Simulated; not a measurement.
# TiH2 (I4/mmm): reference runs

Reference runs on TiH2: the cell as given and a disturbed copy.

All numbers are computed with an electronic-structure code; they aren't measurements. Logs are shortened: lines on timing, memory, paths and dates and some standing lists are left out, and cuts for length are marked.

### Step 1. Starting point

Symmetry: I4/mmm, No. 139, tetragonal system. The conventional cell has a = 3.193 Å, b = 3.193 Å, c = 4.267 Å, α = 90.00°, β = 90.00°, γ = 90.00°. Around Ti (site symmetry 4/mmm) lie 8 H at 1.92 Å. Around H (site symmetry -4m2) lie 4 Ti at 1.92 Å and 2 H at 2.13 Å.

### Step 2. Single point, PBE

Input file input.yaml:

```yaml
crystal:
  lattice:
    - [-1.5965, 1.5965, 2.1335]
    - [1.5965, -1.5965, 2.1335]
    - [1.5965, 1.5965, -2.1335]
  atoms:
    - { symbol: Ti, position: [0.0, 0.0, 0.0] }
    - { symbol: H, position: [0.25, 0.75, 0.5] }
    - { symbol: H, position: [0.75, 0.25, 0.5] }
hamiltonian:
  xc: pbe
  pseudopotentials: { kind: paw }
kpoints:
  mp_grid: { grid: [12, 12, 12] }
scf:
  occupations: { method: fermi_dirac, width: 0.05 }
output:
  forces: true
  stress: true
  eigenvalues: true
```

Potentials or basis: built-in PAW.

Command:

```sh
$ dft run input.yaml --threads 2 --pin off --max-ram 5120MiB --backend cpu --events-out ev --progress --plain --runs-dir out
```

The program printed:

```text
Warning: RAYON_NUM_THREADS=2 ignored (pool sized by the plan → 2); use --threads N
Engine: dft, x86_64-unknown-linux-gnu
Pseudopotentials: kind: paw
Pseudopotential: Ti, paw, valence charge 12, recommended cutoff 420 eV (normal), Ti.paw
Pseudopotential: H, paw, valence charge 1, recommended cutoff 420 eV (normal), H.paw
Functional definition: PBE
  parameter kappa = 0.804
  parameter beta = 0.06672455060314922
  exchange = pbe_x(kappa = kappa, mu = beta*pi^2/3)
  correlation = pbe_c(beta = beta)
Crystal: 3 atoms, lattice volume = 21.752 Å³
Basis set: ecut = 420 eV, 427 PW (Γ), exchange–correlation on 48×48×48 points (8 copies of the dense FFT grid, shifted against one another)
Bands: 11, of which v1, the nominal top of the filled ones, is band 7 counted from 1 (6 counted from 0)
Symmetry: 16 space group operations
Space group: I4/mmm (ITA 139), of the structure as read, at distance tolerance 2.8e-5 Å
k-points: 163 of 1728
Non-local potential: Ti, projectors of the file, l = 0: 3, l = 1: 2, l = 2: 3, l = 3: 1
Non-local potential: H, projectors of the file, l = 0: 2, l = 1: 1
PAW form: soft (Blöchl's): semilocal exchange-correlation on the pseudo side does not see the compensation charge
PAW one-centre angular grid: Ti, 590 points (default); XC on 64 Gauss nodes
PAW one-centre angular grid: H, 110 points (default); XC on 64 Gauss nodes
Initial density: superposition of atomic densities (neutral atoms: chi_scale 0, normalization atom), corrected by the library's trained network
Initial wavefunctions: pseudopotential atomic-orbital guess
Functional: x = pbe(κ = 0.804, μ = 0.2195149727645171), c = pbe(β = 0.06672455060314922)
SCF iter   1: F=—  HF=-2532.898177 eV  |F-HF|=—  |Δ(HF+E_count)|=         —  Δρ=5.36e-3  dr2=2.67e-3  ethr=1.77e-3  ⟨swp⟩=4.2  Hψ=8957  notcnv=0
preconditioner: auto → none  [metal: Δε(μ)=0.035 eV  Ē_g=6.914 eV  σ=0.050 eV  W_gap=0.17  n_scr=8 (ndim 8)  ℏωp=19.5 eV  f_vac=0.000  D(μ)=1.29/eV (n_scr^D=14)  sad-step TF]
SCF iter   2: F=—  HF=-2532.898130 eV  |F-HF|=—  |Δ(HF+E_count)|=   4.65e-5  Δρ=3.14e-3  dr2=9.64e-4  ethr=1.91e-5  ⟨swp⟩=1.0  Hψ=3097  notcnv=0
SCF iter   3: F=—  HF=-2532.898297 eV  |F-HF|=—  |Δ(HF+E_count)|=   1.66e-4  Δρ=6.36e-4  dr2=8.51e-5  ethr=6.89e-6  ⟨swp⟩=2.5  Hψ=2254  notcnv=0
SCF iter   4: F=—  HF=-2532.898265 eV  |F-HF|=—  |Δ(HF+E_count)|=   3.18e-5  Δρ=2.52e-4  dr2=1.12e-5  ethr=6.08e-7  ⟨swp⟩=2.1  Hψ=2774  notcnv=0
SCF iter   5: F=—  HF=-2532.898263 eV  |F-HF|=—  |Δ(HF+E_count)|=   1.52e-6  Δρ=6.81e-5  dr2=7.00e-7  ethr=8.02e-8  ⟨swp⟩=2.3  Hψ=2231  notcnv=0
SCF iter   6: F=-2532.898263 eV  HF=-2532.898263 eV  |F-HF|=4.85e-9  |Δ(HF+E_count)|=   4.65e-8  Δρ=9.58e-6  dr2=1.18e-8  ethr=7.14e-10  ⟨swp⟩=5.7  Hψ=7956  notcnv=0
SCF 1 converged in 6 iterations: F = -2532.898263 eV  dr2 = 1.18e-8
SCF converged after 6 iterations
Free energy (F): -2532.898263 eV
Harris-Foulkes:  -2532.898263 eV  (|F-HF|=4.85e-9)
Internal energy: -2532.887101 eV  (E = F + TS)
E sigma→0 (E₀):  -2532.892682 eV
Entropy (-TS):   -0.011162 eV (-3.721 meV/atom)
Fermi energy:    11.932170 eV
--- Per-component energies (eV) ---
  E_band       = -174.802255
  E_kinetic    = 302.262626
  E_local      = -884.000994  (includes V_loc(G=0)·N_el)
  E_nonlocal   = 10.428040
  E_hartree    = 358.035135
  E_xc         = -117.154778
  E_vxc        = -147.570299  (∫ρ·V_xc dr)
  E_paw        = -1048.570732  (= ΣΔE_a)
  E_vpaw       = -171.992746  (= ΣTr[D̂ρ^β])
  E_aug_tail   = -0.002299  (compensation charges beyond the density's cutoff)
  E_ewald      = -1153.884098
  E_smearing   = -0.011162  (= −TS)
  E_closure    = 0.000000  (closes the sum)
  Σ components = -2532.898263   (vs F -2532.898263, Δ=0.00e0)
--- Forces (eV/Å), atoms counted from 1 ---
  atom   1  Ti    -0.00000000     0.00000000     0.00000000
  atom   2  H      0.00000000    -0.00000000     0.00000000
  atom   3  H      0.00000000     0.00000000     0.00000000
  max |Σ_I F_I| component: 2.17e-19 eV/Å
--- Stress (GPa, compression-positive) ---
       -0.936947       0.000000       0.000000
        0.000000      -0.936947       0.000000
        0.000000      -0.000000      -1.168845
  P = ⅓ Tr σ = -1.0142 GPa (-10.142 kbar)
--- Band table (eV; the first three rows and the last of 163) ---
  k-point 0: bands = ["-45.3095", "-21.3983", "-21.3983", "-21.3783", "1.4040", "11.5844", "11.5844", "11.8687", "12.4384", "13.1924", "13.6007"]
  k-point 1: bands = ["-45.3048", "-21.4254", "-21.4050", "-21.3876", "1.6242", "10.2863", "11.7080", "11.9622", "13.0543", "13.5910", "13.8789"]
  k-point 2: bands = ["-45.2918", "-21.4983", "-21.4232", "-21.4131", "2.2626", "8.8654", "12.0727", "12.2424", "12.5161", "13.6869", "15.6797"]
  k-point 162: bands = ["-45.2274", "-21.7569", "-21.5502", "-21.5502", "5.6731", "7.2087", "9.0006", "14.2768", "14.3371", "14.3371", "19.0272"]
```

It took 1.8 s on 2 threads of Intel Xeon Platinum 8375C at 2.90GHz (Ice Lake), shared host; peak memory 0.37 GiB.

What came out:

```yaml
Free_energy: -2532.8983 eV
Pressure: -1.0 GPa
Band_gap_on_the_k_mesh: none (metal or under the smearing width)
```

Stress tensor (GPa, compression positive):
```
-0.94  0.00  0.00
 0.00 -0.94  0.00
 0.00  0.00 -1.17
```

### Step 3. Single point, PBE (atoms moved at random, drawn with an rms of 0.05 Å)

Input file input.yaml:

```yaml
crystal:
  lattice:
    - [-1.5965, 1.5965, 2.1335]
    - [1.5965, -1.5965, 2.1335]
    - [1.5965, 1.5965, -2.1335]
  atoms:
    - { symbol: Ti, position: [0.003937, 0.000304, -0.013044] }
    - { symbol: H, position: [0.265315, 0.757879, 0.505131] }
    - { symbol: H, position: [0.75114, 0.256316, 0.507805] }
hamiltonian:
  xc: pbe
  pseudopotentials: { kind: paw }
kpoints:
  mp_grid: { grid: [12, 12, 12] }
scf:
  occupations: { method: fermi_dirac, width: 0.05 }
output:
  forces: true
  stress: true
  eigenvalues: true
  write_density: true
  write_potential: true
  elf: true
  volumetric_format: npy
```

Potentials or basis: built-in PAW.

Command:

```sh
$ dft run input.yaml --threads 2 --pin off --max-ram 5120MiB --backend cpu --events-out ev --progress --plain --runs-dir out
```

The program printed:

```text
Warning: RAYON_NUM_THREADS=2 ignored (pool sized by the plan → 2); use --threads N
[... 9 set-up lines as earlier in the session ...]
Crystal: 3 atoms, lattice volume = 21.752 Å³
Basis set: ecut = 420 eV, 427 PW (Γ), exchange–correlation on 48×48×48 points (8 copies of the dense FFT grid, shifted against one another)
Bands: 11, of which v1, the nominal top of the filled ones, is band 7 counted from 1 (6 counted from 0)
Symmetry: 1 space group operations
Space group: P1 (ITA 1), of the structure as read, at distance tolerance 2.8e-5 Å
k-points: 868 of 1728 (time reversal used)
[... 8 set-up lines as earlier in the session ...]
SCF iter   1: F=—  HF=-2532.885364 eV  |F-HF|=—  |Δ(HF+E_count)|=         —  Δρ=5.36e-3  dr2=2.63e-3  ethr=1.77e-3  ⟨swp⟩=4.2  Hψ=48041  notcnv=0
preconditioner: auto → none  [metal: Δε(μ)=0.005 eV  Ē_g=6.911 eV  σ=0.050 eV  W_gap=0.02  n_scr=8 (ndim 8)  ℏωp=19.5 eV  f_vac=0.000  D(μ)=1.29/eV (n_scr^D=14)  sad-step TF]
SCF iter   2: F=—  HF=-2532.885333 eV  |F-HF|=—  |Δ(HF+E_count)|=   3.15e-5  Δρ=3.15e-3  dr2=9.57e-4  ethr=1.88e-5  ⟨swp⟩=1.0  Hψ=16492  notcnv=0
SCF iter   3: F=—  HF=-2532.885502 eV  |F-HF|=—  |Δ(HF+E_count)|=   1.70e-4  Δρ=6.03e-4  dr2=7.62e-5  ethr=6.83e-6  ⟨swp⟩=2.6  Hψ=12002  notcnv=0
SCF iter   4: F=—  HF=-2532.885479 eV  |F-HF|=—  |Δ(HF+E_count)|=   2.36e-5  Δρ=2.58e-4  dr2=1.21e-5  ethr=5.44e-7  ⟨swp⟩=2.1  Hψ=14668  notcnv=0
SCF iter   5: F=—  HF=-2532.885477 eV  |F-HF|=—  |Δ(HF+E_count)|=   1.95e-6  Δρ=7.52e-5  dr2=8.98e-7  ethr=8.65e-8  ⟨swp⟩=2.2  Hψ=11345  notcnv=0
SCF iter   6: F=-2532.885477 eV  HF=-2532.885477 eV  |F-HF|=9.26e-9  |Δ(HF+E_count)|=   1.01e-7  Δρ=1.15e-5  dr2=1.83e-8  ethr=7.14e-10  ⟨swp⟩=5.8  Hψ=52856  notcnv=0
SCF 1 converged in 6 iterations: F = -2532.885477 eV  dr2 = 1.83e-8
SCF converged after 6 iterations
Free energy (F): -2532.885477 eV
Harris-Foulkes:  -2532.885477 eV  (|F-HF|=9.26e-9)
Internal energy: -2532.874323 eV  (E = F + TS)
E sigma→0 (E₀):  -2532.879900 eV
Entropy (-TS):   -0.011154 eV (-3.718 meV/atom)
Fermi energy:    11.929437 eV
--- Per-component energies (eV) ---
  E_band       = -174.804558
  E_kinetic    = 302.304092
  E_local      = -884.206775  (includes V_loc(G=0)·N_el)
  E_nonlocal   = 10.434609
  E_hartree    = 358.122744
  E_xc         = -117.162455
  E_vxc        = -147.580334  (∫ρ·V_xc dr)
  E_paw        = -1048.577511  (= ΣΔE_a)
  E_vpaw       = -172.003409  (= ΣTr[D̂ρ^β])
  E_aug_tail   = -0.002315  (compensation charges beyond the density's cutoff)
  E_ewald      = -1153.786712
  E_smearing   = -0.011154  (= −TS)
  E_closure    = 0.000000  (closes the sum)
  Σ components = -2532.885477   (vs F -2532.885477, Δ=0.00e0)
--- Forces (eV/Å), atoms counted from 1 ---
  atom   1  Ti     0.26265008     0.23611500    -0.14366843
  atom   2  H     -0.07401840    -0.15979482    -0.05135834
  atom   3  H     -0.18863087    -0.07632022     0.19502676
  max |Σ_I F_I| component: 8.10e-7 eV/Å
--- Stress (GPa, compression-positive) ---
       -1.752034      -0.020846       0.472020
       -0.020846       0.251558       0.345656
        0.472021       0.345656      -0.986858
  P = ⅓ Tr σ = -0.8291 GPa (-8.291 kbar)
--- Band table (eV; the first three rows and the last of 868) ---
  k-point 0: bands = ["-45.3094", "-21.3986", "-21.3984", "-21.3784", "1.4048", "11.4511", "11.5836", "11.8465", "12.6103", "13.1908", "13.5999"]
  k-point 1: bands = ["-45.3046", "-21.4257", "-21.4051", "-21.3877", "1.6249", "10.2531", "11.7085", "11.9577", "13.0527", "13.5904", "13.9313"]
  k-point 2: bands = ["-45.2916", "-21.4985", "-21.4233", "-21.4131", "2.2629", "8.8520", "12.0726", "12.2378", "12.5171", "13.6863", "15.7100"]
  k-point 867: bands = ["-45.2272", "-21.7572", "-21.5507", "-21.5503", "5.6737", "7.2083", "9.0062", "14.2759", "14.3280", "14.3449", "18.8843"]
```

v_z.tsv:

```text
# z_ang	v_es[eV]	v_tot[eV]
# format = dft-planar-average/11
# xc	pbe
# density_cutoff_ev	1680
# datasets	Ti=:simpson_from_first_knot:soft	H=:simpson_from_first_knot:soft
# lattice	-1.596500000	1.596500000	2.133500000
# lattice	1.596500000	-1.596500000	2.133500000
# lattice	1.596500000	1.596500000	-2.133500000
# sites	3
# site	22	-0.026624831	-0.015024662	0.036877548
# site	1	1.592820067	0.020063216	1.105287410
# site	1	0.020724166	1.600697199	1.066005409
0.000000	2.347010e0	-9.398295e0
0.129431	2.522100e0	-9.162919e0
0.258863	2.901407e0	-8.673748e0
0.388294	3.484078e0	-7.941087e0
0.517726	4.247096e0	-6.999989e0
0.647157	5.154539e0	-5.904389e0
[... 16 lines left out ...]
2.847493	2.617077e0	-9.097343e0
2.976924	2.381072e0	-9.372253e0
```

It took 16 s on 2 threads of Intel Xeon Platinum 8375C at 2.90GHz (Ice Lake), shared host; peak memory 0.61 GiB.

Results:

```
Free energy            : -2532.8855 eV
Pressure               : -0.8 GPa
Largest force          : 0.381 eV/Å
Band gap on the k mesh : none (metal or under the smearing width)
```

Forces on the atoms (eV/Å):
```
Ti   0.263  0.236 -0.144
H   -0.074 -0.160 -0.051
H   -0.189 -0.076  0.195
```

Stress tensor (GPa, compression positive):
```
-1.75 -0.02  0.47
-0.02  0.25  0.35
 0.47  0.35 -0.99
```

Levels at points of the mesh, in eV from the Fermi level:
```
              k point  band 4  band 5  band 6  band 7  band 8  band 9  band 10  band 11
   (0.00, 0.00, 0.00)  -33.31  -10.52   -0.48   -0.35   -0.08    0.68     1.26     1.67
  (0.00, 0.00, -0.50)  -33.43   -5.75   -5.50   -3.00    2.23    2.35     2.53     6.79
  (0.00, -0.50, 0.00)  -33.35   -7.30   -5.16   -0.36    0.06    2.18     2.35     4.75
 (0.00, -0.50, -0.50)  -33.35   -7.25   -5.21   -0.37    0.08    2.17     2.36     4.75
  (-0.50, 0.00, 0.00)  -33.35   -7.20   -5.28   -0.36    0.09    2.17     2.36     4.77
 (-0.50, 0.00, -0.50)  -33.35   -7.38   -5.06   -0.38    0.05    2.18     2.36     4.72
 (-0.50, -0.50, 0.00)  -33.43   -5.75   -5.49   -3.01    2.23    2.35     2.53     6.79
(-0.50, -0.50, -0.50)  -33.48   -6.26   -4.72   -2.92    2.35    2.40     2.42     6.95
```
